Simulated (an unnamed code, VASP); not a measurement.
Given: the input of a run of VASP 6.6.1 on NiO2.

INCAR

```
PREC = Accurate
ENCUT = 520
EDIFF = 1E-7
ISMEAR = -1
SIGMA = 0.05
LREAL = F
LASPH = T
NELM = 100
ALGO = Normal
ISIF = 2
LWAVE = F
LCHARG = F
ISPIN = 2
MAGMOM = 1 0 0
LORBIT = 11
LMAXMIX = 4
GGA = PE
NBANDS = 22
```

KPOINTS

```
Automatic mesh
0
Gamma
  11 11 11
```

File POSCAR:

```
NiO2
1.0
    1.4114147900      0.8148807089      7.0204834845
   -1.4114147900      0.8148807089      7.0204834845
    0.0000000000     -1.6297614178      7.0204834845
Ni O
1 2
Direct
    0.0000000000      0.0000000000      0.0000000000
    0.3787890000      0.3787890000      0.3787890000
    0.6212110000      0.6212110000      0.6212110000
```

Potentials or basis: VASP PAW PBE potentials, release 64 (Ni, O).

Launch:

```bash
$ cat potpaw_PBE.64/Ni/POTCAR potpaw_PBE.64/O/POTCAR > POTCAR
$ mpirun -np 1 vasp_std > vasp.out
```

Question: Set up the same calculation for the unnamed code. Potentials there: unnamed-code PAW.

Answer: As run (the cutoff follows the program's own potentials):

Contents of input.yaml:

```yaml
crystal:
  lattice:
    - [1.41141479, 0.8148807089, 7.0204834845]
    - [-1.41141479, 0.8148807089, 7.0204834845]
    - [0.0, -1.6297614178, 7.0204834845]
  atoms:
    - { symbol: Ni, position: [0.0, 0.0, 0.0], spin: 1.0 }
    - { symbol: O, position: [0.378789, 0.378789, 0.378789] }
    - { symbol: O, position: [0.621211, 0.621211, 0.621211] }
hamiltonian:
  xc: pbe
  pseudopotentials: { kind: paw }
magnetization:
  spin_polarized: true
kpoints:
  mp_grid: { grid: [11, 11, 11] }
scf:
  occupations: { method: fermi_dirac, width: 0.05 }
output:
  forces: true
  stress: true
  eigenvalues: true
```

Potentials or basis: unnamed-code PAW.

The run is started by

```console
$ dft run input.yaml --threads 1 --pin off --max-ram 3584MiB --backend cpu --events-out ev --progress --plain --runs-dir out
```

Both were run:

|  | VASP | unnamed code | unnamed code less VASP |
| --- | --- | --- | --- |
| gap on the k mesh at the Fermi level (eV) | 1.27 | 1.28 | +0.019 |
| least direct gap on the mesh (eV) | 1.52 | 1.54 | +0.020 |
| pressure (GPa) | -1.1 | -1.5 | -0.44 |
| largest component of the traceless stress (GPa) | 0.51 | 0.33 | -0.180 |
| rms of the force components (eV/Å) | 0.103 | 0.135 | +0.0320 |
| net moment per atom (μB) | 0.00 | 0.00 | 0.000 |

Atom by atom the forces differ by 0.032 eV/Å (rms over components). The two sets of potentials don't hold the same shells in valence.

Caveats: an odd mesh through Γ misses points on the zone boundary, where band edges often lie (VASP); odd divisions of the mesh miss points on the zone boundary, where band edges often lie, so the gap on the mesh can be too wide (unnamed code); the pressure holds a Pulay correction of +0.6 GPa for the finite cutoff (unnamed code); the starting moments weren't kept (unnamed code).

Time and hardware:

|  | VASP | unnamed code |
| --- | --- | --- |
| wall time | not given | 17 s |
| run on | 1 core | 1 thread |
| processor | Intel Xeon 6975P-C (Granite Rapids) | Intel Xeon at 2.3 GHz |
| launch command | `mpirun -np 1 vasp_std > vasp.out` | `dft run input.yaml --threads 1 --pin off --max-ram 3584MiB --backend cpu --events-out ev --progress --plain --runs-dir out` |

Each run was timed once on a shared host, so it is rough. A time includes anything else that the run computed. The unnamed code was a development build.
